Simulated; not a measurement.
# Two-dimensional strain map in TaO2F

All numbers below come from an electronic-structure code, DFT PBE, scalar-relativistic, plane waves, PAW. Cutoff 420 eV, Γ-centred 8×8×8 k-points, Gaussian smearing of 0.05 eV. Spin–orbit coupling is left out, which matters for the heavy elements here. No spin polarisation. Energies are free energies at this smearing, counted from the undisturbed cell; pressure is positive in compression.

Zero of the scan (as given, not relaxed at this level; it stands at -0.7 GPa, and it needn't be the usual structure):

```xyz
4
Lattice="3.8890 0.0000 0.0000 0.0000 3.8890 0.0000 0.0000 0.0000 4.1091" Properties=species:S:1:pos:R:3 pbc="T T T"
Ta    0.0000    0.0000    0.0000
O     0.0000    1.9445    0.0000
O     1.9445    0.0000    0.0000
F     0.0000    0.0000    2.0545
```

The cell is strained by p along both x and y and by q along z, fractional coordinates fixed. Points are written (p, q).

Energy above the undisturbed cell in meV/atom (a dash: not computed):

```
 p \ q  -0.080  -0.040  0.000  0.040  0.080
-0.080   646.8   520.5  474.3  481.3  522.8
-0.040   250.8   135.5   98.9      –  162.4
 0.000   134.4    28.3    0.0   22.4   76.9
 0.040   207.9       –   88.3      –  176.9
 0.080   406.8   314.8  299.2  333.0  397.6
```

Pressure in GPa:

```csv
p \ q,-0.080,-0.040,0.000,0.040,0.080
-0.080,76.3,62.9,53.1,46.1,40.8
-0.040,38.8,27.9,20.3,–,11.4
0.000,14.3,5.3,-0.7,-4.7,-7.3
0.040,-1.2,–,-13.7,–,-18.6
0.080,-10.7,-17.2,-21.3,-23.7,-25.0
```

Gap on the k-mesh in eV:

```
 p \ q  -0.080  -0.040  0.000  0.040  0.080
-0.080    2.08    2.12   2.16   2.18   2.20
-0.040    1.80    1.84   1.87      –   1.91
 0.000    1.50    1.54   1.58   1.60   1.62
 0.040    1.21       –   1.29      –   1.34
 0.080    0.93    0.98   1.02   1.05   1.07
```

Cost: 22 of the runs behind this (PBE single point; inputs of 4 atoms) took 3.8 to 6.9 s of wall time each (median 5.3 s), on one thread (processor not recorded). The program was a development build.
